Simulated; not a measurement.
**CdSe (F-43m): volume and gaps against pressure**

```
Cd Se
1.0
     3.06678    3.06678    0.00000
    -3.06678    3.06678    0.00000
     0.00000    3.06678    3.06678
Cd Se
1 1
Direct
  0.00000 0.00000 0.00000
  0.75000 0.25000 0.50000
```

This is the zero-pressure cell under r²SCAN. Cell and atoms are relaxed by PAW (default files of the program, cutoff 500 eV, stress met within about 0.05 GPa) at each pressure, in this structure whether or not another phase would take over; P is the pressure reached, less that of this cell. Levels come from r²SCAN, PAW on the program's default frozen-core files (fitted under PBE), scalar-relativistic; k mesh 6×6×6, fixed occupations, cutoff 500 eV. Conduction levels are in eV over the valence top (at Γ), at fixed fractional wave vectors. Zone-centre phonons come from finite displacements by PAW, without the LO-TO term.

```tsv
P (GPa)	V/V₀	Γ	L	X	T2 TO (cm⁻¹)
-2.02	1.0444	0.940	2.768	3.577	150.1
0.00	1.0000	1.038	2.837	3.511	162.8
1.99	0.9652	1.117	2.888	3.451	173.6
3.97	?	?	?	?	?
7.00	0.8992	1.271	2.978	3.315	195.9
9.98	0.8692	1.342	3.015	3.243	207.2
15.00	0.8279	1.441	3.061	3.133	223.9
```

Task: Fit the third-order Birch-Murnaghan equation to the rows shown.

Result: With f = [(V₀/V)^(2/3) − 1]/2, the normalised pressure F = P/[3f(1 + 2f)^(5/2)] is 50.7 GPa at f = -0.0143, 52.4 GPa at f = 0.0119, 53.2 GPa at f = 0.0367, 53.7 GPa at f = 0.0490, 54.4 GPa at f = 0.0671. The line F = B₀[1 + (3/2)(B′ − 4)f] gives B₀ = 51.6 GPa and B′ = 4.6.

Task: What are the volume deformation potentials and pressure coefficients of these levels at zero pressure?

Result: 

```
level  dE/dlnV (eV)  dE/dP = −(dE/dlnV)/B₀ (meV/GPa)  mean slope up to 2.0 GPa (meV/GPa)
    Γ         -2.24                             43.4                                39.6
    L         -1.51                             29.2                                25.8
    X          1.62                            -31.5                               -30.1
```

dE/dlnV is the slope of a cubic fit in ln V at V₀. The last column is read from two rows and shows how the slope bends with pressure.

Task: What mode Grüneisen parameters follow?

Result: γ = −d ln ω/d ln V at V₀ from a quadratic fit in ln V: T2 1.83.

Task: Fill the row at 3.97 GPa.

Result: The fits give V/V₀ = 0.9360 and Γ = 1.184 eV. Computed: V/V₀ = 0.9362, Γ = 1.184, L = 2.929, X = 3.395, T2 TO (cm⁻¹) = 183.0.

Keep in mind: this zinc-blende form is metastable at ambient conditions; no other phase was computed; many crystals of this kind change structure within this range, and rows or crossings beyond such a change describe a metastable lattice; frozen-core PAW files fitted under PBE, their cores solved anew for the functional of the run; no spin-orbit coupling on heavy atoms; semilocal gaps are low, and the spacing of valleys can be off by tenths of an eV; levels are read at fixed fractional k, so an edge that moves off these points is missed.

Timing: 21 timed runs behind this took 6.5 to 43 s of wall time each (median 26 s), on one thread of Arm Neoverse V1. Among them: r2SCAN relaxation (7 runs, 2 atoms), 22 to 43 s each; r2SCAN phonon run (7 runs), 26 to 40 s each. Launch command: `dft run input.yaml --threads 1 --pin off --max-ram 3072MiB --backend cpu --events-out ev --progress --plain --runs-dir out`. Each time covers all that its run computed. The hosts were shared, so the times are rough. The program was a development build.
